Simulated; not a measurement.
# LaGeIr: what a change of basis.ecutwfc does

All numbers are calculated (PBE, no spin polarisation, no spin-orbit coupling; PAW set soft_2, 420 eV, k-mesh 3×3×3), not measured. These are the settings of the reference run.

Cell:

```
cell
1.0
    -4.3770    8.7540    0.0000
     8.7540    4.3770    0.0000
    -2.1885   -6.5655   -7.1898
Ge Ir La
10 10 10
Direct
  0.0343 0.9343 0.6686
  0.4343 0.1343 0.6686
  0.2343 0.5343 0.6686
  0.8343 0.3343 0.6686
  0.6343 0.7343 0.6686
  0.0843 0.0843 0.1686
  0.4843 0.2843 0.1686
  0.2843 0.6843 0.1686
  0.8843 0.4843 0.1686
  0.6843 0.8843 0.1686
  0.8626 0.7626 0.3251
  0.2626 0.9626 0.3251
  0.0626 0.3626 0.3251
  0.6626 0.1626 0.3251
  0.4626 0.5626 0.3251
  0.9126 0.9126 0.8251
  0.3126 0.1126 0.8251
  0.1126 0.5126 0.8251
  0.7126 0.3126 0.8251
  0.5126 0.7126 0.8251
  0.6551 0.9551 0.5103
  0.0551 0.1551 0.5103
  0.8551 0.5551 0.5103
  0.4551 0.3551 0.5103
  0.2551 0.7551 0.5103
  0.5051 0.5051 0.0103
  0.9051 0.7051 0.0103
  0.7051 0.1051 0.0103
  0.3051 0.9051 0.0103
  0.1051 0.3051 0.0103
```

The reference run of this cell is solved again as a single point with these keys changed:

| key | reference run | changed run |
| --- | --- | --- |
| basis.ecutwfc | 420 | 29.4 Ry |

Q: Does this change matter?

A: 

| quantity | reference run | changed run |
| --- | --- | --- |
| energy, changed less reference (meV an atom) | 0 | 0.3 |
| pressure (GPa) | 0.0 | 0.0 |
| largest force (eV/Å) | 0.05 | 0.05 |
| gap on the mesh (eV) | 0.00 | 0.00 |

The results hardly move, so this setting matters little here. It took 8 iterations.

Caveats: a single point, atoms not relaxed again; the changed cutoff lies under the advised one, so the shift is an error of the basis.

Time and hardware: 3 timed runs behind this (inputs of 6 to 30 atoms) took 18 to 55 s of wall time each, on 8 threads of Arm Neoverse V2. For example: PBE single point (30 atoms), 19 s; PBE cell relaxation (6 atoms), 55 s. Launch command: `dft run input.yaml --threads 8 --pin off --max-ram 14336MiB --backend cpu --events-out ev --progress --plain --runs-dir out`. The times give a sense of scale, and aren't a controlled comparison. The hosts were shared, so the times are rough. The program was a development build.
